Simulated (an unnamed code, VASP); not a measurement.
**Cross-check of Hf16InSi15O64 between VASP and the unnamed code**

Aim: how closely do two programs agree when they are given the same cell, functional and k mesh? The cell is taken from a series of runs on this material, whose earlier steps may have relaxed, scaled, displaced or heated it; both programs get it as it stands.

Calculated with the unnamed code; plane waves, with VASP 6.6.1 beside it; PBEsol.

### Step 1. The structure

The cell holds 96 atoms: 16 Hf, 15 Si, 64 O and 1 In. Cell: a = 11.056 Å, b = 11.056 Å, c = 11.056 Å, α = 106.9°, β = 106.9°, γ = 114.7°. It derives from HfSiO4 (HfSiO4 (I4_1/amd)). Nearest the centre at fractional (0.340, 0.248, 0.407): O36 at 0.33 Å, In96 at 1.64 Å, Hf2 at 2.15 Å, Hf15 at 2.34 Å, O47 at 2.57 Å, O65 at 2.61 Å, O53 at 2.78 Å, O54 at 2.78 Å.

### Step 2. The unnamed code: single point, PBEsol, pair 1

The unnamed code runs on its default PAW (the set named soft_2) files.

A single point takes one fixed geometry, so differences don't come from the geometry; what else differs is listed under the comparison.

Input file input.yaml:

```yaml
crystal:
  checkpoint: "../q0_M1_trap.semirelax.run"
  host: checkpoint
basis:
  ecutwfc: 420
  xc_grid: 2
hamiltonian:
  xc: pbesol
kpoints:
  mp_grid: { grid: [1, 1, 1] }
magnetization:
  spin_polarized: true
  initial_magnetization: 1
  spin_locking: { lock_magnetization: hard }
scf:
  occupations: { method: fermi_dirac, width: 0.01 }
  max_iter: 60
output:
  forces: true
  charged_corrections:
    epsilon: [3.92, 3.92, 4.15]
    static_epsilon: [12.02, 12.02, 11.97]
    defect_position: [0.3404, 0.247843, 0.407443]
  eigenvalues: true
  eigenstates: { localisation: true }
  efg: {}
checkpoint:
  read: "../q0_M1_trap.semirelax.run"
  write: "../q0_M1_trap.semi.run"
  compress: false
  write_wavefunctions: false
  write_every: 100000
```

On the command line:

```console
dft run input.yaml --threads 32 --pin off --max-ram 131891MiB --backend cuda --events-out ev --progress --plain --runs-dir out
```

Numbers of over 12 decimals in the logs are rounded to 6 here.

Output:

```text
crystal.checkpoint: the structure is that of <dir>, a `relax` run, at its step 11: its result, under pbesol at a charge of 0 e; 96 atoms read, 1 with a starting moment; crystal.structure_sha256 for this input is
In, Hf: output.efg is read without spin–orbit coupling, which moves field gradients at and beside such atoms by some per cent and up to a factor of two; PAW files take it under magnetization.noncollinear and magnetization.spin_orbit
Engine: dft, aarch64-unknown-linux-gnu
Pseudopotentials: kind: paw
Pseudopotential: Hf, paw, valence charge 26, recommended cutoff 420 eV (normal), Hf.paw
Pseudopotential: Si, paw, valence charge 4, recommended cutoff 420 eV (normal), Si.paw
Pseudopotential: O, paw, valence charge 6, recommended cutoff 420 eV (normal), O.paw
Pseudopotential: In, paw, valence charge 13, recommended cutoff 420 eV (normal), In.paw
Functional definition: PBEsol
  exchange = pbesol_x
  correlation = pbesol_c
device memory: the entry about to start is reckoned to put 7.0 GiB on a device that reports 182.5 GiB free
GPU FFT provider: cuFFT
GPU libraries: cuBLAS 13.8.1, cuFFT 12.4.0, cuSOLVER 12.3.2
GPU matrix products: emulated (plane waves: as basis.precision tells), large ones in fixed point in workspaces of 1.00 GiB
Crystal: 96 atoms, lattice volume = 1033.884 Å³
Basis set: ecut = 420 eV, 20191 PW (Γ), exchange–correlation on 150×150×150 points (8 copies of the dense FFT grid, shifted against one another)
Bands: 533, of which v1, the nominal top of the filled ones, is band 437 counted from 1 (436 counted from 0)
Symmetry: 1 space group operations
Space group: P1 (ITA 1), of the structure as read, at distance tolerance 1.0e-4 Å
Magnetic group: BNS 1.1 (UNI 1), of the structure as read, at distance tolerance 1.0e-4 Å
k-points: 1
Non-local potential: Hf, projectors of the file, l = 0: 3, l = 1: 2, l = 2: 2, l = 3: 3
Non-local potential: Si, projectors of the file, l = 0: 2, l = 1: 2, l = 2: 2
Non-local potential: O, projectors of the file, l = 0: 2, l = 1: 2, l = 2: 1
Non-local potential: In, projectors of the file, l = 0: 2, l = 1: 2, l = 2: 2, l = 3: 2
PAW form: soft (Blöchl's): semilocal exchange-correlation on the pseudo side does not see the compensation charge
PAW frozen core: Hf, regenerated for the run's functional, and the local potential with it (the file was generated under x = pbe(κ = 0.804, μ = 0.219515), c = pbe(β = 0.066725))
PAW frozen core: Si, regenerated for the run's functional, and the local potential with it (the file was generated under x = pbe(κ = 0.804, μ = 0.219515), c = pbe(β = 0.066725))
PAW frozen core: O, regenerated for the run's functional, and the local potential with it (the file was generated under x = pbe(κ = 0.804, μ = 0.219515), c = pbe(β = 0.066725))
PAW frozen core: In, regenerated for the run's functional, and the local potential with it (the file was generated under x = pbe(κ = 0.804, μ = 0.219515), c = pbe(β = 0.066725))
PAW one-centre angular grid: Hf, 590 points (default); XC on 64 Gauss nodes
PAW one-centre angular grid: Si, 110 points (default); XC on 64 Gauss nodes
PAW one-centre angular grid: O, 110 points (default); XC on 64 Gauss nodes
PAW one-centre angular grid: In, 590 points (default); XC on 64 Gauss nodes
Initial density: read from a saved state, or passed on in memory by an earlier SCF of this step, an earlier step, the calling program or the single point that the run made first
Starting moments: Σ|m| = 1 μB on 1 of 96 sites; this step starts from the density that it was given
Initial wavefunctions: those read from a saved state, or passed on in memory by an earlier step or the calling program
GPU buffer pool allocated for 421875 grid points (all kernels)
GPU transforms: local potential and band sums: pruned to the plane-wave sphere, on 75×75×75
Functional: x = pbesol(κ = 0.804, μ = 0.123457), c = pbesol(β = 0.046)
SCF iter   1: F=—  HF=-300448.869029 eV  |Δ(HF+E_count)|=         —  Δρ=3.08e-7 (↑1.71e-7 ↓3.08e-7)  dr2=2.33e-9  dr2_m=1.52e-10  M=1.000 μB ∫|m|=1.124 μB  Hψ=2652
preconditioner: auto → Resta (q_TF=auto, 2.652 Å⁻¹)  ε∞=4.7  [insulator: Δε(μ)=0.034 eV  Ē_g=17.502 eV  σ=0.010 eV  W_gap=0.68  n_scr=344 (ndim 8)  ℏωp=33.5 eV  f_vac=0.042  D(μ)=29.56/eV (n_scr^D=192)  ε∞_Penn≈4.7]
spin=Collinear: Resta preconditioning applied to the charge; magnetization (m = ρ↑ − ρ↓) channel mixes plain (no charge-response kernel on spin).
SCF iter   2: F=-300448.869029 eV  HF=-300448.869029 eV  |Δ(HF+E_count)|=  1.16e-10  Δρ=2.58e-7 (↑1.37e-7 ↓2.58e-7)  dr2=1.61e-9  dr2_m=1.05e-10  M=1.000 μB ∫|m|=1.124 μB  Hψ=1217
SCF 1 converged in 2 iterations: F = -300448.869029 eV  dr2 = 1.61e-9
  greatest PAW one-centre occupation: 0.999 electrons in one spin orbital (limit 2), on the Hf atom at site 37 (counted from 0), in its partial waves of l = 3
SCF converged after 2 iterations
Magnetization: 1.0000 μB (437.0000 up, 436.0000 down)
Absolute magnetization: 1.1269 μB (∫|ρ↑−ρ↓|, with the PAW one-centre terms)
Spin contamination: 0.0009 ħ² per cell (⟨S²⟩ above its minimum at these occupations)
Per-site moments (μB) at R_I (Å): [(-0.000460349, 0.868873), (-0.000937697, 0.824518), (-0.000265735, 0.670912), (-0.000120028, 0.669556), (0.089599, 0.801960), (0.00404064, 0.670924), (0.00412678, 0.670912), (0.010782, 0.670023), (0.087126, 0.8001128
Free energy (F): -300448.869029 eV
Harris-Foulkes:  -300448.869029 eV  (|F-HF|=5.82e-10)
Internal energy: -300448.858864 eV  (E = F + TS)
E sigma→0 (E₀):  -300448.863946 eV
Entropy (-TS):   -0.010164 eV (-0.106 meV/atom)
Fermi energy:    10.065767 (↑ 12.656875, ↓ 10.065501) eV
--- Per-component energies (eV) ---
  E_band       = -1621.983954
  E_kinetic    = 18968.929128
  E_local      = -128639.167681  (includes V_loc(G=0)·N_el)
  E_nonlocal   = -15953.527960
  E_hartree    = 57495.596107
  E_xc         = -10488.821239
  E_vxc        = -11082.114912  (∫ρ·V_xc dr)
  E_paw        = -130260.845040  (= ΣΔE_a)
  E_vpaw       = 20092.544725  (= ΣTr[D̂ρ^β])
  E_aug_tail   = 0.160096  (compensation charges beyond the density's cutoff)
  E_ewald      = -91594.167480
  E_core_change = 22.985204  (= ΣΔE_core)
  E_smearing   = -0.010164  (= −TS)
  E_closure    = -0.000000  (closes the sum)
  Σ components = -300448.869029   (vs F -300448.869029, Δ=0.00e0)
--- Forces (eV/Å), atoms counted from 1 ---
  atom   1  Hf    -0.00047196     0.00098500     0.00086167
  atom   2  Hf    -0.00168296     0.00018395    -0.00099245
  atom   3  Si     0.00085508    -0.00181722     0.00182038
  atom   4  Si    -0.00417551     0.00040204     0.00373797
  atom   5  O      0.00077284    -0.00095132    -0.00159029
  atom   6  O     -0.00011970    -0.00201993    -0.00131616
  [... 90 more lines of this table ...]
  max |Σ_I F_I| component: 6.00e-5 eV/Å
--- PAW observables at the nuclei: V_zz in 10²¹ V/m², potentials from the cell's mean, atoms counted from 1 ---
  atom   1  Hf V_zz =   +15.500871   η = 0.2077   by run symmetry: allowed
            electrostatic potential = -14175.884825 V   contact ρ = 7519021.085999 e/Å³   contact ρ_s (e/Å³): all electrons -0.025839, valence -0.025526
  atom   2  Hf V_zz =   +28.310998   η = 0.7170   by run symmetry: allowed
            electrostatic potential = -14176.125699 V   contact ρ = 7519026.515768 e/Å³   contact ρ_s (e/Å³): all electrons -0.108781, valence -0.106739
  atom   3  Si V_zz =    -2.225174   η = 0.1414   by run symmetry: allowed
            electrostatic potential = -1362.614892 V   contact ρ = 12753.579033 e/Å³   contact ρ_s (e/Å³): all electrons -0.014527, valence -0.014751
  [... 186 more lines of this table ...]
--- Band table (eV) ---
  k-point 0 ↑: bands = ["-50.2547", "-50.2210", "-50.2145", "-50.2140", "-50.1969", "-50.1966", "-50.1963", "-50.1959", "-50.1503", "-50.1498", "-50.0432", "-50.0430", "-49.9854", "-49.9851", "-49.935
  k-point 0 ↓: bands = ["-50.2548", "-50.2210", "-50.2141", "-50.2136", "-50.1974", "-50.1970", "-50.1968", "-50.1964", "-50.1507", "-50.1502", "-50.0433", "-50.0431", "-49.9866", "-49.9863", "-49.936
```

Wall time 4.6 s (1 × NVIDIA GB200 with 32 threads of Arm Neoverse V2, shared host).

### Step 3. VASP: single point, PBEsol, pair 1

The same cell, functional, mesh and smearing now go to VASP, with its own data sets.

Lines of VASP's logs that name or quote its potential files are left out.

Input file INCAR:

```
SYSTEM = Hf16InSi15O64
PREC = Accurate
ENCUT = 520
EDIFF = 1E-06
NELM = 200
ISMEAR = -1
SIGMA = 0.01
LREAL = Auto
ALGO = Normal
GGA = PS
NBANDS = 376
ISPIN = 2
MAGMOM = -0 -0 -0 0 -0 0 -0 -0 -0 0 -0 -0 -0 -0 -0 0 -0 -0 -0 -0 -0 -0 -0 -0 -0 -0 -0 -0 -0 -0 -0 0.09 0 0 0.01 0.09 0.02 0.01 0 0 0 0 0.09 0 0 0 0.09 0 0 0 0.01 0 0 0 0 0.01 0.01 0.01 0.01 0 0.01 0.06 0 0.01 0 0 0 0 0 0 0.01 0 0 0 0 0.01 0.01 0.02 0 0 0.01 0.01 0 0.01 0.06 0.01 0 0.01 0 0 0 0 0 0 0.01 0.02
LASPH = .TRUE.
LMAXMIX = 4
LORBIT = 11
LWAVE = .FALSE.
LCHARG = .FALSE.
ISIF = 2
NUPDOWN = 1
GGA_COMPAT = .FALSE.
NCORE = 2
```

Input file POSCAR:

```
Hf16InSi15O64
1.0
   -6.5820231950      6.5820231950      5.9661339224
    6.5820231950     -6.5820231950      5.9661339224
    6.5820231950      6.5820231950     -5.9661339224
Hf Si O In
16 15 64 1
Direct
    0.0005200000      0.0005600000      0.0016000000
    0.3808800000      0.1288600000      0.2478900000
    0.9901500000      0.9902700000      0.5000100000
    0.3739400000      0.1209600000      0.7530800000
[... 1 atom line left out ...]
    0.3720600000      0.6232000000      0.2489800000
[... 1 atom line left out ...]
    0.3809300000      0.6331000000      0.7521400000
[... 1 atom line left out ...]
    0.8677900000      0.1209300000      0.2469100000
    0.4988900000      0.0005900000      0.5000000000
[... 3 atom lines left out ...]
    0.5079100000      0.5079800000      0.5000500000
    0.8741800000      0.6231700000      0.7510600000
    0.1255200000      0.3742600000      0.2513400000
    0.2501900000      0.2497000000      0.0000200000
[... 1 atom line left out ...]
    0.1252300000      0.8768100000      0.2515400000
[... 3 atom lines left out ...]
    0.6301200000      0.3762100000      0.2460800000
[... 1 atom line left out ...]
    0.6228900000      0.3742700000      0.7487100000
    0.7496200000      0.2496900000      0.4994400000
[... 4 atom lines left out ...]
    0.0279200000      0.1296000000      0.3981200000
    0.0367300000      0.3751900000      0.3455100000
    0.0367000000      0.1913000000      0.1615300000
    0.2519300000      0.1579600000      0.0909300000
    0.3662400000      0.2655600000      0.3990800000
    0.3091300000      0.4671200000      0.3422300000
[... 1 atom line left out ...]
    0.3405900000      0.4325300000      0.0922400000
[... 3 atom lines left out ...]
    0.2314000000      0.1300400000      0.6020500000
[... 1 atom line left out ...]
    0.3083000000      0.4623300000      0.8382700000
    0.1241000000      0.4623300000      0.6539600000
    0.3665000000      0.4672300000      0.6010500000
[... 1 atom line left out ...]
    0.0313000000      0.8728300000      0.3416700000
[... 3 atom lines left out ...]
    0.3083100000      0.9702100000      0.3460700000
    0.1240300000      0.9701700000      0.1618100000
    0.3397200000      0.9316800000      0.0918500000
[... 7 atom lines left out ...]
    0.3420700000      0.9327500000      0.5947200000
    0.5669700000      0.1580200000      0.4059700000
    0.5463900000      0.3873600000      0.3409300000
    0.5363900000      0.1919600000      0.1555100000
[... 6 atom lines left out ...]
    0.5297800000      0.3752900000      0.8385500000
    0.5295800000      0.1913100000      0.6544800000
[... 2 atom lines left out ...]
    0.8061800000      0.4639800000      0.8422300000
    0.6249300000      0.4670500000      0.6578600000
    0.8402600000      0.4325200000      0.5918500000
    0.5673300000      0.6616500000      0.4057800000
[... 6 atom lines left out ...]
    0.8379000000      0.9327300000      0.0905000000
[... 2 atom lines left out ...]
    0.5462800000      0.7055600000      0.6590300000
    0.7558200000      0.6616600000      0.5942800000
[... 4 atom lines left out ...]
    0.2477600000      0.2478400000      0.4999700000
```

Input file KPOINTS:

```
Automatic mesh
0
Gamma
1 1 1
0 0 0
```

PAW data sets: Hf_pv, Si, O and In_d (PBE family, release 64).

On the command line:

```console
mpirun -np 8 vasp_gam
```

Output:

```text
[banner, memory and clock lines left out]
running    8 mpi-ranks, on    1 nodes
[...]
|                                                                             |
|               ----> ADVICE to this user running VASP <----                  |
|                                                                             |
|     You enforced a specific xc type in the INCAR file but a different       |
|     [... a line on the potential file left out ...]
|     I HOPE YOU KNOW WHAT YOU ARE DOING!                                     |
|                                                                             |

 LDA part: xc-table for (Slater+PW92), standard interpolation
 POSCAR, INCAR and KPOINTS ok, starting setup
[...]
entering main loop
       N       E                     dE             d eps       ncg     rms          rms(c)
DAV:   1     0.675444519555E+04    0.67544E+04   -0.38342E+05  1504   0.175E+03
DAV:   2    -0.316291717019E+03   -0.70707E+04   -0.67723E+04  1840   0.473E+02
DAV:   3    -0.990765232548E+03   -0.67447E+03   -0.66363E+03  1712   0.153E+02
DAV:   4    -0.101764256316E+04   -0.26877E+02   -0.26699E+02  1920   0.339E+01
[...]
DAV:  18    -0.895849801345E+03    0.62256E-05   -0.16886E-04  2072   0.157E-02    0.343E-02
DAV:  19    -0.895849800294E+03    0.10518E-05   -0.22607E-05  1944   0.714E-03    0.186E-02
DAV:  20    -0.895849800229E+03    0.64363E-07   -0.32314E-06  1288   0.360E-03
   1 F= -.89584980E+03 E0= -.89584442E+03  d E =-.107650E-01  mag=     1.0000
```

Parts of OUTCAR (step 3):

```text
  FREE ENERGIE OF THE ION-ELECTRON SYSTEM (eV)
  ---------------------------------------------------
  free  energy   TOTEN  =      -895.8498002292 eV

  energy  without entropy=     -895.8390352382  energy(sigma->0) =     -895.84441773

 magnetization (x)
# of ion       s       p       d       tot
------------------------------------------
    1       -0.000  -0.000  -0.001  -0.001
    2       -0.000  -0.001  -0.003  -0.004
    3       -0.001   0.000  -0.002  -0.003
    4       -0.000  -0.001   0.000  -0.001
    5       -0.000   0.002  -0.001   0.001
    6       -0.000   0.001   0.001   0.002
    7       -0.000  -0.000  -0.001  -0.001
    8       -0.000  -0.001  -0.003  -0.004
    9       -0.000   0.001  -0.001   0.000
   10       -0.000  -0.001   0.000  -0.001
   11       -0.000  -0.000  -0.001  -0.001
   12       -0.000  -0.000  -0.001  -0.001
   13       -0.000  -0.000  -0.001  -0.001
[...]
--------------------------------------------------
tot          0.002   0.853   0.005   0.860
```

The run ends at a pressure of 2.41 GPa, with forces up to 0.24 eV/Å.

### Step 4. Differences

Known differences besides the potentials themselves: VASP starts from the moments at which the unnamed code ended; the data sets hold 873 valence electrons in the unnamed code (on its default PAW (the set named soft_2) files) and 617 in VASP; the cutoff is 420 eV in the unnamed code and 520 eV in VASP (PREC = Accurate, projectors in real space); the unnamed code makes its cores anew for this functional, VASP keeps those of its PBE data sets; site moments are counted in spheres of each program's own size. Total energies have different zeros and are not compared.

The two programs side by side:

```
                             quantity  unnamed  VASP  difference
total moment, fixed by the input (μB)    1.00  1.00        0.00
                   moment on O32 (μB)    0.09  0.08       +0.01
                   moment on O43 (μB)    0.09  0.08       +0.01
                   moment on O36 (μB)    0.09  0.08        0.00
                   moment on O47 (μB)    0.09  0.08        0.00
                   moment on O62 (μB)    0.06  0.06        0.00
                   moment on O85 (μB)    0.06  0.06        0.00
```

Forces on 7 of the 96 atoms, those with the largest forces and the largest differences (eV/Å; atoms numbered as in POSCAR):

```
atom        unnamed x, y, z            VASP x, y, z
 O33  0.000, -0.002, -0.001   0.176, -0.011, -0.160
 O60  -0.001, -0.002, 0.002   -0.167, -0.001, 0.174
 O65  -0.001, 0.001, -0.002    0.183, 0.001, -0.157
 O66  -0.001, 0.000, -0.003   -0.161, 0.000, -0.174
 O67   0.001, 0.001, -0.003    0.000, 0.168, -0.172
 O72  -0.001, 0.001, -0.004  -0.002, -0.164, -0.172
 O90   0.002, 0.002, -0.002   -0.181, 0.001, -0.156
```

The forces differ by 107 meV/Å r.m.s., where the r.m.s. force is 0.002 eV/Å in the unnamed code and 0.107 eV/Å in VASP: the atoms lie near their places of rest in the unnamed code, so a percentage would say little (all taken over all components).

### Step 5. The unnamed code: single point, PBEsol, pair 2

A single point takes one fixed geometry, so differences don't come from the geometry; what else differs is listed under the comparison.

The cell is taken from a series of runs on this material, whose earlier steps may have relaxed, scaled, displaced or heated it; both programs get it as it stands.

input.yaml: that of step 2 with these lines changed.

```diff
@@ -1,3 +1,3 @@
 crystal:
-  checkpoint: "../q0_M1_trap.semirelax.run"
+  checkpoint: "../q0_M1.semirelax.run"
   host: checkpoint
@@ -27,4 +27,4 @@
 checkpoint:
-  read: "../q0_M1_trap.semirelax.run"
-  write: "../q0_M1_trap.semi.run"
+  read: "../q0_M1.semirelax.run"
+  write: "../q0_M1.semi.run"
   compress: false
```

On the command line:

```console
dft run input.yaml --threads 32 --pin off --max-ram 131891MiB --backend cuda --events-out ev --progress --plain --runs-dir out
```

Output:

```text
[...]
GPU FFT provider: cuFFT
GPU libraries: cuBLAS 13.8.1, cuFFT 12.4.0, cuSOLVER 12.3.2
[...]
Crystal: 96 atoms, lattice volume = 1033.884 Å³
Basis set: ecut = 420 eV, 20191 PW (Γ), exchange–correlation on 150×150×150 points (8 copies of the dense FFT grid, shifted against one another)
[...]
max |Σ_I F_I| component: 6.79e-6 eV/Å
[...]
atom   1  Hf V_zz =   +15.523312   η = 0.2106   by run symmetry: allowed
[...]
atom   2  Hf V_zz =   +28.269696   η = 0.7192   by run symmetry: allowed
[...]
atom   3  Si V_zz =    -2.224693   η = 0.1429   by run symmetry: allowed
[...]
--- Band table (eV) ---
[...]
[key lines of the parts left out:]
SCF converged after 2 iterations
Magnetization: 1.0000 μB (437.0000 up, 436.0000 down)
Free energy (F): -300448.869057 eV
Fermi energy:    10.066019 (↑ 12.656885, ↓ 10.065750) eV
```

It took 4.7 s on 1 × NVIDIA GB200 with 32 threads of Arm Neoverse V2, shared host.

(Continued in part 2 of 2.)

[Lines on the potential files, build, host, timing and source positions are cut from VASP's logs without a mark.]

[Logs are printed without paths, hosts, clocks, repeated set-up lines and the standing remarks that a program may print on its own settings, such as how far it seeks lower states.]

[Hosts, paths, dates, database ids (printed as entryN), source tags and the programs' standing remarks are cut or masked in the printed files.]

[VASP runs that did not converge can be left out without a line of their own.]
